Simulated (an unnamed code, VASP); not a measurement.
This is a calculation of SbPt for VASP 6.6.1.

The input INCAR:

```
SYSTEM = SbPt
PREC = Accurate
ENCUT = 520
EDIFF = 1E-7
ISMEAR = -1
SIGMA = 0.05
LREAL = .FALSE.
LASPH = .TRUE.
NELM = 100
ALGO = Normal
ISIF = 2
LWAVE = .FALSE.
LCHARG = .FALSE.
GGA = PE
NBANDS = 23
```

KPOINTS

```
regular mesh
0
G
  8 8 5
  0 0 0
```

POSCAR

```
SbPt
1.0
    4.0643174985      0.0000000000      0.0000000000
   -2.0321587492      3.5198022028      0.0000000000
    0.0000000000      0.0000000000      5.3960720186
Pt Sb
2 2
Direct
    0.0000000000      0.0000000000      0.5000000000
    0.0000000000      0.0000000000      0.0000000000
    0.6666666667      0.3333333333      0.7500000000
    0.3333333333      0.6666666667      0.2500000000
```

Potentials or basis: VASP PAW PBE potentials, release 64 (Pt, Sb).

Command:

```sh
$ cat potpaw_PBE.64/Pt/POTCAR potpaw_PBE.64/Sb/POTCAR > POTCAR
$ mpirun -np 1 vasp_std > vasp.out
```

Q: Set up the same calculation for the unnamed code. Potentials there: unnamed-code PAW.

A: As run (the cutoff follows the program's own potentials):

The input input.yaml:

```yaml
crystal:
  lattice:
    - [4.0643174985, 0.0, 0.0]
    - [-2.0321587492, 3.5198022028, 0.0]
    - [0.0, 0.0, 5.3960720186]
  atoms:
    - { symbol: Pt, position: [0.0, 0.0, 0.5] }
    - { symbol: Pt, position: [0.0, 0.0, 0.0] }
    - { symbol: Sb, position: [0.6666666667, 0.3333333333, 0.75] }
    - { symbol: Sb, position: [0.3333333333, 0.6666666667, 0.25] }
hamiltonian:
  xc: pbe
  pseudopotentials: { kind: paw }
kpoints:
  mp_grid: { grid: [8, 8, 5] }
scf:
  occupations: { method: fermi_dirac, width: 0.05 }
output:
  forces: true
  stress: true
  eigenvalues: true
```

Potentials or basis: unnamed-code PAW.

Run with:

```sh
$ dft run input.yaml --threads 2 --pin off --max-ram 5120MiB --backend cpu --events-out ev --progress --plain --runs-dir out
```

Both were run:

|  | VASP | unnamed code | unnamed code less VASP |
| --- | --- | --- | --- |
| gap on the k mesh at the Fermi level (eV) | none | none | - |
| pressure (GPa) | 16.6 | 17.1 | +0.47 |
| largest component of the traceless stress (GPa) | 0.76 | 0.76 | +0.001 |

A gap of «none» marks a metal or a gap that the smearing closes. With one functional, cell and mesh, what is left measures potentials, basis and numerics. The two sets of potentials don't hold the same shells in valence.

Spin-orbit coupling is left out, which matters for the levels of Pt, Sb.

Time and hardware:

|  | VASP | unnamed code |
| --- | --- | --- |
| wall time | not given | 2.2 s |
| run on | 1 core | 2 threads |
| processor | AMD EPYC 7R43 (Zen 3) | Arm Neoverse V2 |
| launch command | `mpirun -np 1 vasp_std > vasp.out` | `dft run input.yaml --threads 2 --pin off --max-ram 5120MiB --backend cpu --events-out ev --progress --plain --runs-dir out` |

Each run was timed once on a host shared with other jobs, which can slow it. A run may also have computed things that aren't shown. The unnamed code was a development build.
